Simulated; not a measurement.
# Relaxing Li₅In₄

Level of theory: DFT PBE, scalar-relativistic, plane waves, PAW. Cutoff 420 eV, Γ-centred k mesh, Gaussian smearing, no spin polarisation in the final step.

This is the end of a relaxation of cell and atoms.

```
CELL_PARAMETERS angstrom
4.79864 0.00000 0.00000
-2.39932 4.15574 0.00000
0.00000 0.00000 8.89325
ATOMIC_POSITIONS crystal
Li 0.66667 0.33333 0.37705
Li 0.33333 0.66667 0.62295
Li 0.00000 0.00000 0.50000
Li 0.66667 0.33333 0.04521
Li 0.33333 0.66667 0.95479
In 0.00000 0.00000 0.83230
In 0.00000 0.00000 0.16770
In 0.66667 0.33333 0.70261
In 0.33333 0.66667 0.29739
```

Formation energies are uncorrected and refer to the elements' standard structures at the same level.

(1) What space group does it have?

(2) What is its formation energy per atom?

(3) Is it a metal?

Results:

(1) P-3m1 (No. 164). Conventional cell: a = 4.799 Å, c = 8.893 Å. Around Li on Wyckoff site d (2 atoms of the primitive cell) lie 4 In at 2.86–2.90 Å, 4 Li at 2.95–2.98 Å, 3 In at 3.34 Å and 3 Li at 3.53 Å; around Li on Wyckoff site b (1 atom of the primitive cell) lie 2 In at 2.96 Å, 6 Li at 2.98 Å and 6 In at 3.30 Å; Li on Wyckoff site d (2 atoms of the primitive cell) has 4 Li at 2.88–2.95 Å, 4 In at 2.98–3.05 Å, 3 In at 3.36 Å and 3 In at 3.56 Å; In on Wyckoff site c (2 atoms of the primitive cell) has 4 Li at 2.96–2.98 Å, 4 In at 2.98–3.00 Å and 6 Li at 3.34–3.36 Å.

(2) -0.30 eV/atom.

(3) Yes, bands cross the Fermi level on the 12×12×4 mesh.

The final run used a 12×12×4 mesh on its 9-atom cell and 0.10 eV smearing. The k mesh leaves about 4 meV/atom of noise in metals.

Cost: 2 runs of about 2.7 core-minutes in all, on Arm Neoverse V2 (shared hosts).